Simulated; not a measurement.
# CaNi2As2: one candidate structure, part 2 of 2

Aim: relax CaNi2As2 from this start, structure listed in a database for this formula (I4/mmm, No. 139), and see where it ends.

DFT PBE, scalar-relativistic, plane waves, PAW. The steps go on from the part before.

### 3 The relaxation

input.yaml reads:

```yaml
crystal:
  lattice:
    - [-2.0284436171, 2.0284436171, 4.9731186987]
    - [2.0284436171, -2.0284436171, 4.9731186987]
    - [2.0284436171, 2.0284436171, -4.9731186987]
  atoms:
    - { symbol: Ca, position: [0.0, 0.0, 0.0] }
    - { symbol: Ni, position: [0.75, 0.25, 0.5] }
    - { symbol: Ni, position: [0.25, 0.75, 0.5] }
    - { symbol: As, position: [0.3678018, 0.3678018, 0.0] }
    - { symbol: As, position: [0.6321982, 0.6321982, 0.0] }
basis:
  ecutwfc: 420
kpoints:
  mp_grid: { grid: [14, 14, 14] }
hamiltonian:
  xc: pbe
scf:
  occupations: { method: gaussian, width: 0.1 }
output:
  forces: true
  stress: true
  eigenvalues: true
relax:
  adjacent_minimum: "off"
  f_tol: 0.01
  max_steps: 80
  cell: { stress_tol: 0.05 }
```

Run with:

```
$ dft run input.yaml --threads 1 --pin off --max-ram 2560MiB --backend cpu --events-out ev --progress --plain --runs-dir out
```

Log:

```text
Warning: RAYON_NUM_THREADS=1 ignored (pool sized by the plan → 1); use --threads N
basis.fft_grid_basis auto: the FFT boxes are laid along the combinations [[1, 0, 1], [0, 1, 1], [0, 0, 1]] of the cell's own vectors, 4.057, 4.057 and 5.741 Å long. The dense box has 30×30×40 points. Along the cell's own vectors, as sized, it would have 40×40×40, 1.78 times as many. Of the 16 symmetry operations that the crystal satisfies within crystal.symmetry.tolerance (time reversal apart; of a slab, those that keep its plane) the dense box along the cell's own vectors carries 16, and the one as laid loses 12 of those. basis.fft_grid_basis: typed keeps the cell's own vectors: state it where this run's energies or levels are differenced outside the engine with another run's, or held beside a run that keeps those vectors.
Engine: dft, aarch64-unknown-linux-gnu
Pseudopotentials: kind: paw
Pseudopotential: Ca, paw, valence charge 10, recommended cutoff 420 eV (normal), Ca.paw
Pseudopotential: Ni, paw, valence charge 18, recommended cutoff 420 eV (normal), Ni.paw
Pseudopotential: As, paw, valence charge 15, recommended cutoff 420 eV (normal), As.paw
Functional definition: PBE
  parameter kappa = 0.804
  parameter beta = 0.06672455060314922
  exchange = pbe_x(kappa = kappa, mu = beta*pi^2/3)
  correlation = pbe_c(beta = beta)
Crystal: 5 atoms, lattice volume = 81.849 Å³
Basis set: ecut = 420 eV, 1621 PW (Γ), FFT grids on a1+a3, a2+a3, a3, exchange–correlation on 60×60×80 points (8 copies of the dense FFT grid, shifted against one another)
Bands: 46, of which v1, the nominal top of the filled ones, is band 38 counted from 1 (37 counted from 0)
Symmetry: 16 space group operations
Space group: I4/mmm (ITA 139), of the structure as read, at distance tolerance 4.3e-5 Å
k-points: 244 of 2744
Non-local potential: Ca, projectors of the file, l = 0: 3, l = 1: 2, l = 2: 2
Non-local potential: Ni, projectors of the file, l = 0: 3, l = 1: 2, l = 2: 3, l = 3: 1
Non-local potential: As, projectors of the file, l = 0: 2, l = 1: 2, l = 2: 3, l = 3: 1
PAW form: soft (Blöchl's): semilocal exchange-correlation on the pseudo side does not see the compensation charge
PAW one-centre angular grid: Ca, 110 points (default); XC on 64 Gauss nodes
PAW one-centre angular grid: Ni, 590 points (default); XC on 64 Gauss nodes
PAW one-centre angular grid: As, 590 points (default); XC on 64 Gauss nodes
Initial density: superposition of atomic densities (neutral atoms: chi_scale 0, normalization atom), corrected by the library's trained network
Initial wavefunctions: pseudopotential atomic-orbital guess
Functional: x = pbe(κ = 0.804, μ = 0.2195149727645171), c = pbe(β = 0.06672455060314922)
SCF iter   1: F=—  HF=-23211.897728 eV  |F-HF|=—  |Δ(HF+E_count)|=         —  Δρ=4.33e-3  dr2=1.59e-2  ethr=1.77e-3  ⟨swp⟩=7.1  Hψ=45183  notcnv=0  defer=34
preconditioner: auto → Kerker (q_TF=auto, 2.695 Å⁻¹)  [metal: Δε(μ)=0.005 eV  Ē_g=9.989 eV  σ=0.100 eV  W_gap=0.03  n_scr=32 (ndim 8)  ℏωp=25.3 eV  f_vac=0.000  D(μ)=2.29/eV (n_scr^D=14)]
SCF iter   2: F=—  HF=-23211.897506 eV  |F-HF|=—  |Δ(HF+E_count)|=   2.21e-4  Δρ=1.34e-3  dr2=1.31e-3  ethr=2.09e-5  ⟨swp⟩=1.9  Hψ=15936  notcnv=0  defer=61
SCF iter   3: F=—  HF=-23211.897341 eV  |F-HF|=—  |Δ(HF+E_count)|=   1.66e-4  Δρ=6.89e-4  dr2=6.13e-4  ethr=1.73e-6  ⟨swp⟩=2.0  Hψ=15997  notcnv=0  defer=61
SCF iter   4: F=—  HF=-23211.897286 eV  |F-HF|=—  |Δ(HF+E_count)|=   5.51e-5  Δρ=2.19e-4  dr2=7.01e-5  ethr=8.06e-7  ⟨swp⟩=2.0  Hψ=12736  notcnv=0  defer=61
SCF iter   5: F=—  HF=-23211.897273 eV  |F-HF|=—  |Δ(HF+E_count)|=   1.30e-5  Δρ=5.78e-5  dr2=2.68e-6  ethr=9.22e-8  ⟨swp⟩=2.0  Hψ=14248  notcnv=0  defer=61
SCF iter   6: F=—  HF=-23211.897272 eV  |F-HF|=—  |Δ(HF+E_count)|=   9.58e-7  Δρ=2.87e-5  dr2=6.65e-7  ethr=3.53e-9  ⟨swp⟩=2.0  Hψ=17040  notcnv=0  defer=61
SCF iter   7: F=-23211.897272 eV  HF=-23211.897272 eV  |F-HF|=4.84e-10  |Δ(HF+E_count)|=   5.29e-8  Δρ=9.51e-6  dr2=8.42e-8  ethr=1.32e-10  ⟨swp⟩=6.9  Hψ=53747  notcnv=0
SCF 1 converged in 7 iterations: F = -23211.897272 eV  dr2 = 8.42e-8
relax step   1: F+E_penalty+E_count = -23211.89727185 eV  Δ(F+E_penalty+E_count) = +0.000e0 eV  max|allowed force component| = 2.262e-1 eV/Å  Δτ_max = 0.0000 Å  P = +2.813 GPa  Ω = 81.849 Å³  (7 SCF iters, dr2 threshold 1.00e-7 eV, accepted)
Crystal: 5 atoms, lattice volume = 83.492 Å³
Basis set: ecut = 420 eV, 1661 PW (Γ), FFT grids on a1+a3, a2+a3, a3, exchange–correlation on 60×60×80 points (8 copies of the dense FFT grid, shifted against one another)
Initial density: handed on by an earlier stage of this run
Initial wavefunctions: those handed on with the density
iter 1 solved again at ethr=3.35e-6 eV; its pass at ethr=3.10e-3 eV (dr2=2.55e-3 eV) is discarded
SCF iter   1: F=—  HF=-23211.915119 eV  |F-HF|=—  |Δ(HF+E_count)|=         —  Δρ=1.27e-3  dr2=2.46e-3  ethr=3.35e-6  ⟨swp⟩=1.6  Hψ=50385  notcnv=0
preconditioner: auto → Kerker (q_TF=auto, 2.686 Å⁻¹)  [metal: Δε(μ)=0.001 eV  Ē_g=9.887 eV  σ=0.100 eV  W_gap=0.01  n_scr=32 (ndim 8)  ℏωp=25.1 eV  f_vac=0.000  D(μ)=2.37/eV (n_scr^D=14)]
SCF iter   2: F=—  HF=-23211.914637 eV  |F-HF|=—  |Δ(HF+E_count)|=   4.83e-4  Δρ=7.90e-4  dr2=1.07e-3  ethr=3.23e-6  ⟨swp⟩=1.1  Hψ=11240  notcnv=0
SCF iter   3: F=—  HF=-23211.914297 eV  |F-HF|=—  |Δ(HF+E_count)|=   3.39e-4  Δρ=1.77e-4  dr2=4.13e-5  ethr=1.41e-6  ⟨swp⟩=2.0  Hψ=14827  notcnv=0
SCF iter   4: F=—  HF=-23211.914282 eV  |F-HF|=—  |Δ(HF+E_count)|=   1.51e-5  Δρ=9.25e-5  dr2=5.81e-6  ethr=5.43e-8  ⟨swp⟩=2.0  Hψ=18352  notcnv=0
SCF iter   5: F=—  HF=-23211.914281 eV  |F-HF|=—  |Δ(HF+E_count)|=   1.53e-6  Δρ=2.62e-5  dr2=8.00e-7  ethr=7.64e-9  ⟨swp⟩=2.0  Hψ=15888  notcnv=0
SCF iter   6: F=-23211.914281 eV  HF=-23211.914281 eV  |F-HF|=2.54e-7  |Δ(HF+E_count)|=   1.09e-8  Δρ=1.86e-5  dr2=2.66e-7  ethr=6.58e-10  ⟨swp⟩=5.4  Hψ=45523  notcnv=0
SCF 2 converged in 6 iterations: F = -23211.914281 eV  dr2 = 2.66e-7
relax step   2: F+E_penalty+E_count = -23211.91428051 eV  Δ(F+E_penalty+E_count) = -1.701e-2 eV  max|allowed force component| = 1.187e-1 eV/Å  Δτ_max = 0.0033 Å  P = +0.759 GPa  Ω = 83.492 Å³  energy of the carried Pulay correction = -3.284e-4 eV  (6 SCF iters, dr2 threshold 5.00e-7 eV, accepted)
Crystal: 5 atoms, lattice volume = 83.986 Å³
Basis set: ecut = 420 eV, 1669 PW (Γ), FFT grids on a1+a3, a2+a3, a3, exchange–correlation on 60×60×80 points (8 copies of the dense FFT grid, shifted against one another)
iter 1 solved again at ethr=3.53e-7 eV; its pass at ethr=3.10e-3 eV (dr2=2.68e-4 eV) is discarded
SCF iter   1: F=—  HF=-23211.916168 eV  |F-HF|=—  |Δ(HF+E_count)|=         —  Δρ=5.62e-4  dr2=2.45e-4  ethr=3.53e-7  ⟨swp⟩=2.0  Hψ=46808  notcnv=0
preconditioner: auto → Kerker (q_TF=auto, 2.683 Å⁻¹)  [metal: Δε(μ)=0.005 eV  Ē_g=9.849 eV  σ=0.100 eV  W_gap=0.03  n_scr=32 (ndim 8)  ℏωp=25.0 eV  f_vac=0.000  D(μ)=2.38/eV (n_scr^D=14)]
SCF iter   2: F=—  HF=-23211.916126 eV  |F-HF|=—  |Δ(HF+E_count)|=   4.20e-5  Δρ=2.52e-4  dr2=7.20e-5  ethr=3.22e-7  ⟨swp⟩=1.1  Hψ=11252  notcnv=0
SCF iter   3: F=—  HF=-23211.916107 eV  |F-HF|=—  |Δ(HF+E_count)|=   1.89e-5  Δρ=7.70e-5  dr2=8.26e-6  ethr=9.47e-8  ⟨swp⟩=2.0  Hψ=13949  notcnv=0
SCF iter   4: F=—  HF=-23211.916105 eV  |F-HF|=—  |Δ(HF+E_count)|=   1.97e-6  Δρ=4.17e-5  dr2=1.23e-6  ethr=1.09e-8  ⟨swp⟩=2.0  Hψ=15055  notcnv=0
iter 5 did not close the SCF: its close was put off for the readings that it lacked (scf_convergence_deferred on its scf_iter line)
SCF iter   5: F=-23211.916105 eV  HF=-23211.916105 eV  |F-HF|=2.57e-8  |Δ(HF+E_count)|=   1.31e-7  Δρ=7.95e-6  dr2=5.41e-8  ethr=1.61e-9  ⟨swp⟩=2.6  Hψ=17118  notcnv=0
SCF iter   6: F=-23211.916105 eV  HF=-23211.916105 eV  |F-HF|=2.42e-8  |Δ(HF+E_count)|=   4.58e-9  Δρ=4.62e-6  dr2=2.17e-8  ethr=7.11e-11  ⟨swp⟩=2.0  Hψ=36937  notcnv=0
the search or the solves at the SCF's close seem to have found levels that the self-consistency loop had missed (the run counts 1). By its estimate they hold under 1e-12 electrons; where the run keeps them, the occupations were computed again with them
SCF 3 converged in 6 iterations: F = -23211.916105 eV  dr2 = 2.17e-8
relax step   3: F+E_penalty+E_count = -23211.91610477 eV  Δ(F+E_penalty+E_count) = -1.824e-3 eV  max|allowed force component| = 2.776e-2 eV/Å  Δτ_max = 0.0040 Å  P = +0.047 GPa  Ω = 83.986 Å³  energy of the carried Pulay correction = -4.259e-4 eV  (6 SCF iters, dr2 threshold 5.00e-7 eV, accepted)
Crystal: 5 atoms, lattice volume = 83.988 Å³
iter 1 solved again at ethr=2.81e-8 eV; its pass at ethr=3.10e-3 eV (dr2=2.14e-5 eV) is discarded
SCF iter   1: F=—  HF=-23211.916176 eV  |F-HF|=—  |Δ(HF+E_count)|=         —  Δρ=2.06e-4  dr2=2.06e-5  ethr=2.81e-8  ⟨swp⟩=2.0  Hψ=38766  notcnv=0
preconditioner: auto → Kerker (q_TF=auto, 2.683 Å⁻¹)  [metal: Δε(μ)=0.004 eV  Ē_g=9.845 eV  σ=0.100 eV  W_gap=0.02  n_scr=32 (ndim 8)  ℏωp=25.0 eV  f_vac=0.000  D(μ)=2.38/eV (n_scr^D=14)]
SCF iter   2: F=—  HF=-23211.916171 eV  |F-HF|=—  |Δ(HF+E_count)|=   5.36e-6  Δρ=8.92e-5  dr2=3.92e-6  ethr=2.72e-8  ⟨swp⟩=1.0  Hψ=11225  notcnv=0
SCF iter   3: F=—  HF=-23211.916170 eV  |F-HF|=—  |Δ(HF+E_count)|=   4.38e-7  Δρ=2.57e-5  dr2=4.33e-7  ethr=5.15e-9  ⟨swp⟩=2.0  Hψ=13375  notcnv=0
iter 4 did not close the SCF: its close was put off for the readings that it lacked (scf_convergence_deferred on its scf_iter line)
SCF iter   4: F=-23211.916170 eV  HF=-23211.916170 eV  |F-HF|=2.04e-8  |Δ(HF+E_count)|=   3.35e-8  Δρ=6.42e-6  dr2=4.14e-8  ethr=5.70e-10  ⟨swp⟩=2.1  Hψ=16998  notcnv=0
iter 5 did not close the SCF: its close was put off for the readings that it lacked (scf_convergence_deferred on its scf_iter line)
SCF iter   5: F=-23211.916170 eV  HF=-23211.916170 eV  |F-HF|=1.69e-9  |Δ(HF+E_count)|=   6.10e-9  Δρ=1.45e-6  dr2=3.49e-9  ethr=5.45e-11  ⟨swp⟩=2.0  Hψ=15712  notcnv=0
SCF iter   6: F=-23211.916170 eV  HF=-23211.916170 eV  |F-HF|=5.13e-10  |Δ(HF+E_count)|=  3.02e-10  Δρ=8.95e-7  dr2=8.17e-10  ethr=4.59e-12  ⟨swp⟩=2.0  Hψ=34765  notcnv=0
SCF 4 converged in 6 iterations: F = -23211.916170 eV  dr2 = 8.17e-10
relax step   4: F+E_penalty+E_count = -23211.91617006 eV  Δ(F+E_penalty+E_count) = -6.529e-5 eV  max|allowed force component| = 3.637e-3 eV/Å  Δτ_max = 0.0020 Å  P = -0.007 GPa  Ω = 83.988 Å³  energy of the carried Pulay correction = -4.263e-4 eV  (6 SCF iters, dr2 threshold 4.82e-8 eV, accepted)
Initial wavefunctions: pseudopotential atomic-orbital guess (no wavefunctions were taken with the density)
iter 1 solved again at ethr=2.72e-6 eV; its pass at ethr=3.10e-3 eV (dr2=2.07e-3 eV) is discarded
SCF iter   1: F=—  HF=-23211.915615 eV  |F-HF|=—  |Δ(HF+E_count)|=         —  Δρ=4.18e-4  dr2=3.32e-6  ethr=2.72e-6  ⟨swp⟩=2.0  Hψ=67404  notcnv=0
eigensolver tolerance schedule: the retry pair's looser diagonalisation over-reported the residual by 622.62 of it (diagonalisation noise at 1.21 of the residual, at the tolerance the schedule requests for it); recorded, not acted on — ethr = c·dr2/N_el stays at c = 1.0e-1
SCF iter   2: F=—  HF=-23211.916325 eV  |F-HF|=—  |Δ(HF+E_count)|=   7.10e-4  Δρ=2.13e-4  dr2=9.30e-7  ethr=4.37e-9  ⟨swp⟩=2.0  Hψ=20279  notcnv=0
SCF iter   3: F=—  HF=-23211.916573 eV  |F-HF|=—  |Δ(HF+E_count)|=   2.48e-4  Δρ=1.08e-5  dr2=4.11e-9  ethr=1.22e-9  ⟨swp⟩=2.1  Hψ=14837  notcnv=0
SCF iter   4: F=—  HF=-23211.916574 eV  |F-HF|=—  |Δ(HF+E_count)|=   6.04e-7  Δρ=1.91e-6  dr2=1.15e-9  ethr=5.41e-12  ⟨swp⟩=2.2  Hψ=19065  notcnv=0
SCF iter   5: F=—  HF=-23211.916574 eV  |F-HF|=—  |Δ(HF+E_count)|=   5.83e-9  Δρ=7.92e-7  dr2=3.70e-10  ethr=1.52e-12  ⟨swp⟩=2.0  Hψ=18307  notcnv=0
SCF iter   6: F=-23211.916574 eV  HF=-23211.916574 eV  |F-HF|=3.64e-12  |Δ(HF+E_count)|=   1.26e-9  Δρ=1.40e-7  dr2=2.29e-11  ethr=1.00e-12  ⟨swp⟩=3.4  Hψ=42811  notcnv=0
SCF 5 converged in 6 iterations: F = -23211.916574 eV  dr2 = 2.29e-11
relax step   5: F+E_penalty+E_count = -23211.91657398 eV  Δ(F+E_penalty+E_count) = -4.039e-4 eV  max|allowed force component| = 3.580e-3 eV/Å  Δτ_max = 0.0000 Å  P = -0.009 GPa  Ω = 83.988 Å³  stress off target by 1.16e-2 GPa  SCF on the basis re-selected at this cell (its energy is not comparable with the rows above)  (6 SCF iters)
basis re-selected at this cell: Δ(F+E_penalty+E_count) = -4.039e-4 eV, ΔP = -0.002 GPa vs the last step (what re-selecting the basis moved, of the pressure what is left beyond the Pulay correction that the steps carried, after the strain that the cell walked since its last selection, with what the two solves' SCF thresholds leave and, on support functions, any second-order correction that the steps lacked; it is no measure of the basis error at this ecutwfc). This SCF's stress stands 1.16e-2 GPa from its target on what of the cell is left free (relax.cell.stress_tol is 5.00e-2 GPa) and its largest allowed force component is 3.58e-3 eV/Å (relax.f_tol is 1.00e-2 eV/Å): within both
SCF converged after 6 iterations
Free energy (F): -23211.916574 eV
Harris-Foulkes:  -23211.916574 eV  (|F-HF|=3.64e-12)
Internal energy: -23211.904688 eV  (E = F + TS)
E sigma→0 (E₀):  -23211.910631 eV
Entropy (-TS):   -0.011886 eV (-2.377 meV/atom)
Fermi energy:    13.190404 eV
--- Per-component energies (eV) ---
  E_band       = -1224.538661
  E_kinetic    = 1056.774614
  E_local      = -13214.223847  (includes V_loc(G=0)·N_el)
  E_nonlocal   = 6.324413
  E_hartree    = 6075.622261
  E_xc         = -466.771575
  E_vxc        = -550.677678  (∫ρ·V_xc dr)
  E_paw        = -7800.891152  (= ΣΔE_a)
  E_vpaw       = -673.981656  (= ΣTr[D̂ρ^β])
  E_aug_tail   = 0.000932  (compensation charges beyond the density's cutoff)
  E_ewald      = -8868.740334
  E_smearing   = -0.011886  (= −TS)
  E_closure    = 0.000000  (closes the sum)
  Σ components = -23211.916574   (vs F -23211.916574, Δ=0.00e0)
--- Forces (eV/Å), atoms counted from 1 ---
  atom   1  Ca    -0.00000000    -0.00000000     0.00000000
  atom   2  Ni    -0.00000000    -0.00000000     0.00000000
  atom   3  Ni    -0.00000000    -0.00000000     0.00000000
  atom   4  As     0.00000000    -0.00000000     0.00358026
  atom   5  As     0.00000000     0.00000000    -0.00358026
  max |Σ_I F_I| component: 1.73e-17 eV/Å
--- Stress (GPa, compression-positive) ---
       -0.011629      -0.000000       0.000000
       -0.000000      -0.011629      -0.000000
       -0.000000       0.000000      -0.003149
  P = ⅓ Tr σ = -0.0088 GPa (-0.088 kbar)
--- Band table (eV; the first three rows and the last of 244) ---
  k-point 0: bands = ["-89.9148", "-89.9121", "-50.3554", "-50.3516", "-50.3380", "-50.3380", "-50.3184", "-50.3184", "-27.7663", "-22.8070", "-22.7707", "-22.7707", "-22.7530", "-22.7530", "-22.7475", "-22.6986", "-22.6978", "-22.6899", "-22.6860", "-8.8038", "-8.8038", "-8.7897", "-0.1619", "2.8394", "6.9236", "9.3362", "9.3362", "10.0143", "10.0441", "10.0441", "10.4358", "11.5434", "11.5840", "11.8279", "11.9589", "11.9589", "12.3791", "13.8626", "14.0016", "14.0016", "15.5854", "16.2276", "16.4141", "16.8417", "17.5732", "18.2036"]
  k-point 1: bands = ["-89.9148", "-89.9122", "-50.3553", "-50.3517", "-50.3381", "-50.3369", "-50.3195", "-50.3184", "-27.7660", "-22.8070", "-22.7709", "-22.7707", "-22.7531", "-22.7530", "-22.7475", "-22.6986", "-22.6977", "-22.6898", "-22.6860", "-8.8077", "-8.8064", "-8.7889", "-0.1011", "2.8274", "6.9745", "9.1898", "9.3308", "9.8551", "10.0450", "10.0727", "10.4708", "11.5242", "11.5810", "11.7867", "11.8455", "11.9174", "12.4720", "13.3258", "13.7222", "14.6837", "15.9357", "16.2021", "16.7685", "17.0585", "17.5808", "18.2093"]
  k-point 2: bands = ["-89.9146", "-89.9124", "-50.3550", "-50.3520", "-50.3384", "-50.3340", "-50.3225", "-50.3181", "-27.7651", "-22.8070", "-22.7713", "-22.7708", "-22.7533", "-22.7528", "-22.7474", "-22.6984", "-22.6974", "-22.6897", "-22.6862", "-8.8179", "-8.8135", "-8.7868", "0.0706", "2.7963", "7.0953", "8.8670", "9.3145", "9.3777", "10.1208", "10.1542", "10.5493", "11.4902", "11.5513", "11.6822", "11.6944", "11.8105", "12.5687", "12.8687", "13.3252", "15.5405", "16.2155", "16.3032", "17.4591", "17.6816", "17.7972", "17.9863"]
  k-point 243: bands = ["-89.9148", "-89.9121", "-50.3554", "-50.3516", "-50.3380", "-50.3380", "-50.3184", "-50.3184", "-27.7661", "-22.8077", "-22.7724", "-22.7724", "-22.7513", "-22.7513", "-22.7467", "-22.6999", "-22.6966", "-22.6880", "-22.6878", "-8.8041", "-8.8041", "-8.8001", "0.9021", "1.0689", "8.0383", "9.5490", "9.5490", "9.6235", "9.6235", "10.2273", "10.4545", "11.1376", "11.8310", "12.0026", "12.0026", "12.3791", "13.2650", "13.7800", "14.1535", "15.0410", "15.2949", "15.2949", "16.7679", "17.0506", "17.4811", "17.4811"]
--- Relaxed structure (4 steps of the walk, 4 accepted, 1 SCFs on fresh bases) ---
  F+E_penalty+E_count = -23211.91657398 eV   max|allowed force component| = 3.580e-3 eV/Å   (the final SCF, on the basis selected at the relaxed cell)
  cell:  # Å, volume = 83.9880 Å³
    - [-2.048344266802562, 2.048344266802562, 5.004392279492363]
    - [2.048344266802562, -2.048344266802562, 5.004392279492363]
    - [2.048344266802562, 2.048344266802562, -5.004392279492363]
  atoms:
    - { symbol: Ca, position: [-2.6161503189592167e-20, -2.6161503189592323e-20, -1.2031462599351542e-34] }
    - { symbol: Ni, position: [0.75, 0.25000000000000006, 0.5] }
    - { symbol: Ni, position: [0.25000000000000006, 0.75, 0.5] }
    - { symbol: As, position: [0.36808109875309736, 0.36808109875309736, 3.445251673069483e-34] }
    - { symbol: As, position: [0.6319189012469029, 0.6319189012469029, 3.817461245707971e-34] }
```

Run time: 5 min. Hardware: 1 thread of Arm Neoverse V2, shared host; peak memory 0.86 GiB.

Relaxation path:

```
step  E - E(step 1) (eV/cell)  largest force component (eV/Å)  pressure (GPa)  volume (Å³)
   1                   0.0000                          0.2262            2.81        81.85
   2                  -0.0170                          0.1187            0.76        83.49
   3                  -0.0188                          0.0278            0.05        83.99
   4                  -0.0189                          0.0036           -0.01        83.99
   5                  -0.0193                          0.0036           -0.01        83.99
```

Step 1 is the start. Step 5 repeats the geometry before it on a plane-wave basis chosen anew for that cell, so its energy need not be comparable with the rows above.

Lengths and angles in the start's conventional setting:

|  | before | after | change |
| --- | --- | --- | --- |
| a (Å) | 4.057 | 4.097 | +1.0 % |
| b (Å) | 4.057 | 4.097 | +1.0 % |
| c (Å) | 9.946 | 10.009 | +0.6 % |
| volume (Å³/atom) | 16.37 | 16.80 | +2.6 % |
| shortest distance (Å) | 2.343 | 2.365 | +1.0 % |
| space group (0.01 Å) | I4/mmm | I4/mmm | same |

The run keeps the 16 symmetry operations of the start, so it could not have lowered the symmetry.

### 4 Results

What follows sums up all 2 parts. Changes of volume or cell count from the first structure of part 1.

Formation energies count from the elements, computed with the same settings in runs not shown here.

| quantity | value |
| --- | --- |
| cell (conventional) | a = 4.097 Å, b = 4.097 Å, c = 10.009 Å, α = 90.00°, β = 90.00°, γ = 90.00° |
| space group | I4/mmm (No. 139) |
| volume | 16.80 Å³/atom |
| gap on the mesh | none (metal) |
| formation energy from the elements | -0.667 eV/atom |

**Reading.** The space group stayed I4/mmm, and from the first guess the volume went from 16.37 to 16.80 Å³/atom. With -0.67 eV/atom it lies under the elements, which doesn't yet make it stable against other compounds of them. A spin-polarised run here lost its starting moments, which speaks against magnetism, though one start doesn't rule it out.
